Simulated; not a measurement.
## Two inputs for SrZrS3

This input was run with an electronic-structure code:

```yaml
crystal:
  lattice:
    - [7.15875562, 0.0, 0.0]
    - [0.0, 9.80481376, 0.0]
    - [0.0, 0.0, 6.76185335]
  atoms:
    - { symbol: Sr, position: [0.07998198, 0.25, 0.47501398] }
    - { symbol: Sr, position: [0.42001802, 0.75, 0.97501398] }
    - { symbol: Sr, position: [0.57998198, 0.25, 0.02498602] }
    - { symbol: Sr, position: [0.92001802, 0.75, 0.52498602] }
    - { symbol: Zr, position: [0.0, 0.0, 0.0] }
    - { symbol: Zr, position: [0.5, 0.0, 0.5] }
    - { symbol: Zr, position: [0.5, 0.5, 0.5] }
    - { symbol: Zr, position: [0.0, 0.5, 0.0] }
    - { symbol: S, position: [0.51979829, 0.75, 0.40192965] }
    - { symbol: S, position: [0.98020171, 0.25, 0.90192965] }
    - { symbol: S, position: [0.01979829, 0.75, 0.09807035] }
    - { symbol: S, position: [0.48020171, 0.25, 0.59807035] }
    - { symbol: S, position: [0.30307828, 0.05029966, 0.19226778] }
    - { symbol: S, position: [0.19692172, 0.94970034, 0.69226778] }
    - { symbol: S, position: [0.80307828, 0.44970034, 0.30773222] }
    - { symbol: S, position: [0.69692172, 0.55029966, 0.80773222] }
    - { symbol: S, position: [0.30307828, 0.44970034, 0.19226778] }
    - { symbol: S, position: [0.19692172, 0.55029966, 0.69226778] }
    - { symbol: S, position: [0.80307828, 0.05029966, 0.30773222] }
    - { symbol: S, position: [0.69692172, 0.94970034, 0.80773222] }
kpoints:
  mp_grid: { grid: [4, 3, 4] }
scf:
  occupations: { method: fermi_dirac, width: 0.02 }
hamiltonian:
  xc: pbe
  pseudopotentials: { kind: paw }
output:
  forces: true
  stress: true
  populations: true
  efg:
    quadrupole_moments_barn: { Sr: 0.305, Zr: -0.176, S: -0.0694 }
    contact_densities: true
total_charge: -1
```

It converged. Of its output the block on the nuclei alone is shown, without the SCF iterations, energies, forces and stress (one atom of each set):

```
--- PAW observables at the nuclei: V_zz in 10²¹ V/m², potentials from the cell's mean, atoms counted from 1 ---
  atom   1  Sr V_zz =    -2.975365   η = 0.0060   by run symmetry: allowed   C_q = -21.9429 MHz
            electrostatic potential = -5508.379219 V   contact ρ = 401064.446541 e/Å³
  atom   5  Zr V_zz =    +2.111847   η = 0.7035   by run symmetry: allowed   C_q = -8.9873 MHz
            electrostatic potential = -5920.720448 V   contact ρ = 490521.585533 e/Å³
  atom   9  S  V_zz =    +1.157892   η = 0.8349   by run symmetry: allowed   C_q = -1.9430 MHz
            electrostatic potential = -1634.803549 V   contact ρ = 19765.326315 e/Å³
  atom  13  S  V_zz =    -2.362457   η = 0.3821   by run symmetry: allowed   C_q = +3.9644 MHz
            electrostatic potential = -1634.749202 V   contact ρ = 19765.413140 e/Å³
```

Problem. Can these gradients be trusted, and how do they compare with a run on standard settings?

Solution. Only as results of these settings. Against the standard input the change is `total_charge`: not typed → -1. A site carries the number of its first atom; V_zz in 10²¹ V/m².

```csv
site,V_zz standard,η standard,V_zz here,η here
Sr,-2.95,0.05,-2.98,0.01
Zr,2.01,0.47,2.11,0.70
S9,1.60,0.55,1.16,0.83
S13,-2.48,0.49,-2.36,0.38
```

The largest change of V_zz is on S9, from 1.60 to 1.16. In per cent, |V_zz| changes by +1 on Sr, +5 on Zr, -5 on S (all sites that start above 2). Where |V_zz| stays above 0.1, η moves most on S9, from 0.55 to 0.83. The changed cell holds a charge of -1 on a uniform background, so it isn't the neutral crystal. It has an odd number of electrons and no spin polarisation, so the extra carrier is shared by both spins and spread out, where a real one carries spin and can localise. The gap no longer holds the Fermi energy in the changed run, so its gradients also hang on the k-mesh and the smearing. SCF iterations: 6 and 9.

On the reference run: Without spin–orbit coupling (the program notes it for Sr and Zr) the gradients can shift by some per cent, and by up to a factor of two, as the program warns.

Cost: of two timed runs behind this (inputs of 20 atoms), the shorter took 88 s of wall time and the longer 1.8 min, on one thread of Arm Neoverse V2. Launch command: `dft run input.yaml --threads 1 --pin off --max-ram 2560MiB --backend cpu --events-out ev --progress --plain --runs-dir out`. The hosts were shared with other jobs. The program was a development build.
